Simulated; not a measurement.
Set up this calculation, as the native input.

```yaml
Task: relaxation of cell and atoms
Functional: r2SCAN
Potentials_or_basis: built-in PAW
Cutoff: "500 eV (not typed: the program's choice for these potentials)"
k_mesh: 8 × 8 × 5
Occupations: fermi-dirac, width 0.05 eV
Spin: no spin polarisation
Target_pressure: 5 GPa
Target_pressure_GPa: 5
```

Crystal: SnPt.

```
Pt Sn
1.0
     4.10140    0.00000    0.00000
    -2.05070    3.55192    0.00000
     0.00000    0.00000    5.44050
Pt Sn
2 2
Direct
  0.00000 0.00000 0.50000
  0.00000 0.00000 0.00000
  0.66667 0.33333 0.75000
  0.33333 0.66667 0.25000
```

These files were run (other wordings do the same):

input.yaml

```yaml
crystal:
  lattice:
    - [4.1014, 0.0, 0.0]
    - [-2.0507, 3.5519165911, 0.0]
    - [0.0, 0.0, 5.4405]
  atoms:
    - { symbol: Pt, position: [0.0, 0.0, 0.5] }
    - { symbol: Pt, position: [0.0, 0.0, 0.0] }
    - { symbol: Sn, position: [0.6666666667, 0.3333333333, 0.75] }
    - { symbol: Sn, position: [0.3333333333, 0.6666666667, 0.25] }
hamiltonian:
  xc: r2scan
  pseudopotentials: { kind: paw }
kpoints:
  mp_grid: { grid: [8, 8, 5] }
scf:
  occupations: { method: fermi_dirac, width: 0.05 }
output:
  forces: true
  stress: true
  eigenvalues: true
relax:
  f_tol: 0.01
  max_steps: 40
  cell: { stress_tol: 0.05, p_target: 5.0 }
```

Potentials or basis: built-in PAW.

Run with:

```console
$ dft run input.yaml --threads 2 --pin off --max-ram 5632MiB --backend cpu --events-out ev --progress --plain --runs-dir out
```

It gave:

- Relaxed volume: 19.66 Å³/atom
- Relaxed cell: a = 4.089 Å, b = 4.089 Å, c = 5.430 Å, α = 90.00°, β = 90.00°, γ = 120.00°
- Space group after relaxing (to 0.05 Å): P6_3/mmc (No. 194)
- Energy change on relaxing (the enthalpy is what falls): +4.2 meV/atom
- Ionic steps: 4
- Pressure after relaxing: 5.0 GPa
- Band gap on the k mesh: none (metal or under the smearing width)

Caveat: the plane-wave basis is chosen anew once the cell has moved, so the energies of steps on either side of that aren't comparable; the PAW data sets come from PBE, with cores solved anew for the run's functional, which leaves a small shift of forces and pressure.

Wall time 30 s on 2 threads of Arm Neoverse V2 (shared host), peak memory 0.58 GiB.
